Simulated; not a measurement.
## BiPd₂Pb, space group Cmc2_1: a conversion between chain and input file, step by step

With the Python package of the program (0.2.0).

Input file `bipd2pb.cif`:
```cif
data_BiPd2Pb
_cell_length_a 5.623217
_cell_length_b 5.623217
_cell_length_c 10.535000
_cell_angle_alpha 90.00000
_cell_angle_beta 90.00000
_cell_angle_gamma 78.95232
_symmetry_space_group_name_H-M 'P 1'
_symmetry_Int_Tables_number 1
loop_
_symmetry_equiv_pos_as_xyz
'x, y, z'
loop_
_atom_site_label
_atom_site_type_symbol
_atom_site_fract_x
_atom_site_fract_y
_atom_site_fract_z
Bi1 Bi    0.845700    0.601700    0.290000
Bi2 Bi    0.154300    0.398300    0.790000
Bi3 Bi    0.601700    0.845700    0.790000
Bi4 Bi    0.398300    0.154300    0.290000
Pd5 Pd    0.082000    0.918000    0.731000
Pd6 Pd    0.918000    0.082000    0.231000
Pd7 Pd    0.673000    0.327000    0.736000
Pd8 Pd    0.327000    0.673000    0.236000
Pd9 Pd    0.863000    0.625000    0.563000
Pd10 Pd    0.137000    0.375000    0.063000
Pd11 Pd    0.625000    0.863000    0.063000
Pd12 Pd    0.375000    0.137000    0.563000
Pb13 Pb    0.120000    0.880000    0.000000
Pb14 Pb    0.880000    0.120000    0.500000
Pb15 Pb    0.638000    0.362000    0.011000
Pb16 Pb    0.362000    0.638000    0.511000
```

Run as a notebook:

```python
from pathlib import Path

import dft as az
from ase.io import read

atoms = read("bipd2pb.cif")
system = az.Crystal.from_ase(atoms)
```

```python
system.resolved().sites[-1]
```

    Site(symbol='Pb', position=(0.362, 0.638, 0.511), moment=None, axis=None, held=None, saved=None)

```python
model = (
    system.calculation()
    .occupations("fermi_dirac")
    .functional("LDA")
    .scf(tolerance=1e-05)
    .kpoints(4, 4, 3, shift=0.5)
    .pseudopotentials("nc")
    .phonons("fd", supercell=2, temperatures=(0, 800, 100))
)
Path("written.yaml").write_text(model.to_yaml())
back = az.Calculation.from_yaml("written.yaml")
print(back.to_python())
print("same input:", back.to_yaml() == model.to_yaml())
```

    (
        az.Lattice.of(((5.623217, 0.0, 0.0), (1.0775535283963844, 5.519007865778913, 0.0), (0.0, 0.0, 10.535)))
        .atom("Bi", (0.8457000000000002, 0.6017, 0.29))
        .atom("Bi", (0.1543, 0.3983, 0.7900000000000001))
        .atom("Bi", (0.6017, 0.8457, 0.7900000000000001))
        .atom("Bi", (0.3983, 0.1543, 0.29))
        .atom("Pd", (0.08199999999999996, 0.9180000000000003, 0.731))
        .atom("Pd", (0.918, 0.08200000000000002, 0.23100000000000004))
        .atom("Pd", (0.6730000000000003, 0.327, 0.736))
        .atom("Pd", (0.32699999999999996, 0.673, 0.23599999999999996))
        .atom("Pd", (0.863, 0.625, 0.563))
        .atom("Pd", (0.13699999999999998, 0.375, 0.063))
        .atom("Pd", (0.6250000000000001, 0.863, 0.063))
        .atom("Pd", (0.375, 0.137, 0.563))
        .atom("Pb", (0.11999999999999997, 0.8800000000000001, 0.0))
        .atom("Pb", (0.8800000000000002, 0.12, 0.5))
        .atom("Pb", (0.6380000000000001, 0.362, 0.011))
        .atom("Pb", (0.362, 0.638, 0.511))
        .calculation()
        .kpoints(4, 4, 3, shift=(0.5, 0.5, 0.5))
        .functional("lda")
        .pseudopotentials(kind="nc")
        .scf(tolerance=1e-05)
        .occupations(method="fermi_dirac")
        .phonons(method="fd", supercell=(2, 2, 2), temperatures=(0.0, 800.0, 100.0))
    )
    
    same input: True

`written.yaml`, as written:
```yaml
crystal:
  lattice:
    - [5.623217, 0.0, 0.0]
    - [1.0775535283963844, 5.519007865778913, 0.0]
    - [0.0, 0.0, 10.535]
  atoms:
    - { symbol: Bi, position: [0.8457000000000002, 0.6017, 0.29] }
    - { symbol: Bi, position: [0.1543, 0.3983, 0.7900000000000001] }
    - { symbol: Bi, position: [0.6017, 0.8457, 0.7900000000000001] }
    - { symbol: Bi, position: [0.3983, 0.1543, 0.29] }
    - { symbol: Pd, position: [0.08199999999999996, 0.9180000000000003, 0.731] }
    - { symbol: Pd, position: [0.918, 0.08200000000000002, 0.23100000000000004] }
    - { symbol: Pd, position: [0.6730000000000003, 0.327, 0.736] }
    - { symbol: Pd, position: [0.32699999999999996, 0.673, 0.23599999999999996] }
    - { symbol: Pd, position: [0.863, 0.625, 0.563] }
    - { symbol: Pd, position: [0.13699999999999998, 0.375, 0.063] }
    - { symbol: Pd, position: [0.6250000000000001, 0.863, 0.063] }
    - { symbol: Pd, position: [0.375, 0.137, 0.563] }
    - { symbol: Pb, position: [0.11999999999999997, 0.8800000000000001, 0.0] }
    - { symbol: Pb, position: [0.8800000000000002, 0.12, 0.5] }
    - { symbol: Pb, position: [0.6380000000000001, 0.362, 0.011] }
    - { symbol: Pb, position: [0.362, 0.638, 0.511] }
kpoints:
  mp_grid:
    grid: [4, 4, 3]
    shift: [0.5, 0.5, 0.5]
hamiltonian:
  xc: lda
  pseudopotentials:
    kind: nc
scf:
  convergence:
    dr2_threshold: 1.0e-05
  occupations:
    method: fermi_dirac
phonons:
  method: fd
  supercell: [2, 2, 2]
  temperatures:
    t_min: 0.0
    t_max: 800.0
    t_step: 100.0
```

The input is only written out: it wasn't run, and its settings aren't tested.

Time and hardware: the run behind this (16 atoms in its input) took 1.2 s of wall time on one thread of Arm Neoverse N1. The host was shared, and the program was a development build.
